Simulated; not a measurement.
**Strain response of TaNi₃**

The calculation used an electronic-structure code, DFT PBEsol, scalar-relativistic, plane waves, PAW. Run with 420 eV cutoff, 10×10×6 k-mesh, Gaussian smearing of 0.10 eV, no spin polarisation.

Starting point, cell and atoms relaxed:

```
CELL_PARAMETERS angstrom
3.58906 0.00000 0.00000
0.00000 3.58906 0.00000
0.00000 0.00000 7.39144
ATOMIC_POSITIONS crystal
Ta 0.00000 0.00000 0.00000
Ta 0.50000 0.50000 0.50000
Ni 0.00000 0.50000 0.25000
Ni 0.50000 0.00000 0.25000
Ni 0.50000 0.50000 0.00000
Ni 0.50000 0.00000 0.75000
Ni 0.00000 0.50000 0.75000
Ni 0.00000 0.00000 0.50000
```

Deformation: shear that moves c along a by the strain times its height over the a-b plane, the cell held and the atoms relaxed, all within the symmetry that the strain leaves. Energies are extrapolated to zero smearing. Stress is positive in compression, on the Cartesian axes of the cell above. On this cell's mesh the reference holds a stress of up to 0.21 GPa.

Spin–orbit coupling is left out, which can shift energies with elements as heavy as these.

Strains computed: +2.0, +4.0, +6.0, +8.0, +12.0 %.

Problem. At which strain does the energy stand 8.1 meV/atom over the relaxed crystal with σxx = 0.21, σyy = -0.16, σzz = 0.82, σyz = 0.00, σxz = -5.44, σxy = 0.00 GPa?

Solution. +4.0 %.

Cost: 6 runs of about 19 core-minutes in all, on Arm Neoverse V2 (shared hosts).